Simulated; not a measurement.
# Structures of Al2O3: which is lowest?

Plane-wave DFT with scalar-relativistic PAW potentials, cutoff 420 eV, Γ-centred meshes chosen by cell and gap, Gaussian smearing with energies taken to zero width. Every cell was relaxed (cell and atoms) in a run of its own, within the symmetry of its start. Functional: PBE+D3(BJ).

Relaxed structures (starts from databases or built by putting these elements on another compound's sites):
A. P-6m2, 5 atoms in the computed cell, a = 2.867 Å, c = 7.301 Å; sites (symmetry × multiplicity) Al 3m. × 2, O -6m2 × 1 + 3m. × 2; start: database
B. P-3m1, 5 atoms in the computed cell, a = 2.996 Å, c = 7.449 Å; sites (symmetry × multiplicity) Al 3m. × 2, O -3m. × 1 + 3m. × 2; start: database
C. R-3c, 10 atoms in the computed cell, a = 4.780 Å, c = 13.038 Å; sites (symmetry × multiplicity) Al 3. × 12, O .2 × 18; start: database
D. R3m, 5 atoms in the computed cell, a = 3.018 Å, c = 17.380 Å; sites (symmetry × multiplicity) Al 3m × 3 + 3m × 3, O 3m × 3 + 3m × 3 + 3m × 3; start: database

Question: Rank them by energy. Could pressure change the order?

Answer:
| structure | group | E − E(lowest) (meV/atom) | V (Å³/atom) | gap on mesh (eV) |
| --- | --- | --- | --- | --- |
| C | R-3c | 0.0 | 8.60 | 6.07 |
| D | R3m | 104 | 9.14 | 4.16 |
| A | P-6m2 | 246 | 10.40 | 4.57 |
| B | P-3m1 | 302 | 11.58 | 2.42 |

C is lowest, 104 meV/atom under D. The lowest is also the densest of these, so pressure wouldn't bring one of the others in at first order. Other structures may lie lower than all of these, and vibrations aren't counted.

Cost: 4 timed runs behind this (PBE+D3(BJ) cell relaxation; inputs of 5 to 10 atoms) took 15 s to 3.4 min of wall time each, on 1 to 2 threads of various Arm Neoverse and Intel Xeon processors. Launch command of the longest: `dft run input.yaml --threads 1 --pin off --max-ram 2560MiB --backend cpu --events-out ev --progress --plain --runs-dir out`. The hosts were shared, so the times are rough. The program was a development build.
